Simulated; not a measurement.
Al2O3 (C2/c), rigid cleavage

Computed with DFT r2SCAN, scalar-relativistic, plane waves, PAW. Settings: plane waves to 500 eV, k-mesh 5×5×3 (Γ-centred), Gaussian smearing 0.05 eV. No spin polarisation. Energies are free energies at this smearing, counted from the undisturbed cell; pressure is positive in compression.

The starting cell (relaxed at this level; this form isn't the usual structure):

```
Al O
1.0
    -4.37057   -2.85256   -0.02610
     2.13008    0.00000   -4.62357
     4.37057   -8.55769    0.02610
Al O
8 12
Cartesian
  1.8663 -9.9665 -1.9376
  1.8663 -4.2613 -1.9376
  -0.6816 -5.2979 -2.6916
  3.6890 -8.1505 -2.6655
  -1.4392 -2.4453 -4.2755
  2.9314 -5.2979 -4.2494
  -1.7466 -4.2613 -0.3799
  2.6239 -7.1139 -0.3538
  3.4129 -9.8608 -2.9966
  3.4129 -4.1557 -2.9966
  5.4955 -7.8680 -3.4444
  1.1249 -5.0154 -3.4705
  -1.1631 -4.1557 -3.9444
  3.2075 -7.0082 -3.9183
  -2.2281 -5.4036 -1.6326
  2.1424 -8.2561 -1.6065
  0.0598 -4.5438 -1.1587
  0.0598 -10.2489 -1.1587
  -2.0227 -2.5510 -0.7110
  2.3478 -5.4036 -0.6849
```

The cut lies on the cell's a–b face, a (1 -1 0) plane (indices in the standard cell, whose axes needn't be the Cartesian ones shown) of area 24.93 Å², between layers 0.37 Å apart. Vector c is lengthened by d along the normal with the atoms' Cartesian places fixed: one unrelaxed cut a cell.

```
d (Å) energy (J/m²)
-0.30           1.08
-0.15           0.23
 0.00           0.00
 0.25           0.42
 0.50           1.30
 0.75           2.32
 1.00           3.31
 1.50           4.94
 2.00           6.06
 3.00           6.96
 4.50           7.19
 6.00           7.22
```

(1) Predict the gap on the mesh (eV) at each point.

Answers

(1)
```csv
d (Å),gap on the mesh (eV)
-0.30,5.45
-0.15,5.48
0.00,5.44
0.25,5.21
0.50,4.69
0.75,3.90
1.00,2.98
1.50,1.21
2.00,0.09
3.00,0.03
4.50,0.00
6.00,0.00
```
Where the gap reads zero the k-mesh, chosen for the insulator, is on the coarse side.

Cost: 12 runs of about 9.7 core-minutes in all, on AMD EPYC 9R45 (Zen 5) (shared hosts).